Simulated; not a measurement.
# HgPt: the cost of one run

Method: DFT PBE with spin–orbit coupling, plane waves, PAW.

3 further runs of the same task are left out: 3 set aside as unsound or not needed.

**1. The system as given**

The structure is tetragonal, space group P4/mmm (No. 123). The conventional cell has a = 2.971 Å, b = 2.971 Å, c = 3.825 Å, α = 90.00°, β = 90.00°, γ = 90.00°. Hg (site symmetry 4/mmm) has 8 Pt at 2.84 Å and 4 Hg at 2.97 Å as nearest neighbours. Around Pt (site symmetry 4/mmm) lie 8 Hg at 2.84 Å and 4 Pt at 2.97 Å.

As a file:

```cif
data_structure
_symmetry_space_group_name_H-M 'P 1'
_symmetry_Int_Tables_number 1
_cell_length_a 2.9710
_cell_length_b 2.9710
_cell_length_c 3.8250
_cell_angle_alpha 90.000
_cell_angle_beta 90.000
_cell_angle_gamma 90.000
_cell_volume 33.76
loop_
_atom_site_label
_atom_site_type_symbol
_atom_site_fract_x
_atom_site_fract_y
_atom_site_fract_z
_atom_site_occupancy
Hg1 Hg 0.00000 0.00000 0.00000 1
Pt1 Pt 0.50000 0.50000 0.50000 1
```

The cell is the deposited one, not relaxed. An earlier run on this cell at PBE, without spin–orbit coupling gave 11.95 GPa at 16.881 Å³/atom (12×12×10 mesh), a metal on this mesh. The cell is compressed at this level.

**2. Spin-orbit coupling: bands, spin texture, Fermi surface**

Input file input.yaml:

```yaml
crystal:
  lattice:
    - [2.9710009731, 0.0, 0.0]
    - [0.0, 2.9710009731, 0.0]
    - [0.0, 0.0, 3.8250012528]
  atoms:
    - { symbol: Hg, position: [0.0, 0.0, 0.0] }
    - { symbol: Pt, position: [0.5, 0.5, 0.5] }
basis:
  ecutwfc: 420
  ecutrho_ratio: 4
kpoints:
  mp_grid: { grid: [8, 8, 8] }
  band_path:
    path:
      - [[0.0, 0.0, 0.0], [0.0, 0.5, 0.0], [0.5, 0.5, 0.0], [0.0, 0.0, 0.0], [0.0, 0.0, 0.5], [0.0, 0.5, 0.5], [0.5, 0.5, 0.5], [0.0, 0.0, 0.5]]
      - [[0.0, 0.5, 0.0], [0.0, 0.5, 0.5]]
      - [[0.5, 0.5, 0.0], [0.5, 0.5, 0.5]]
    npoints: 10
hamiltonian:
  xc: pbe
scf:
  occupations: { method: gaussian, width: 0.05 }
output:
  forces: true
  stress: true
  eigenvalues: true
  populations: true
  eigenstates:
    nscf_kmesh: { grid: [18, 18, 14] }
    de_dk: true
    e_range: [-2.5, 2.5]
  write_density: true
  write_potential: true
  elf: true
  volumetric_format: npy
magnetization:
  noncollinear: true
  spin_orbit: true
```

Run with:

```sh
dft run input.yaml --threads 4 --pin off --max-ram 9216MiB --backend cpu --events-out ev --progress --plain --runs-dir out
```

Q: Estimate wall time and peak memory on 4 threads of Intel Xeon Platinum 8488C (Sapphire Rapids), shared host.

About 25 s, with a peak of 1 GiB.
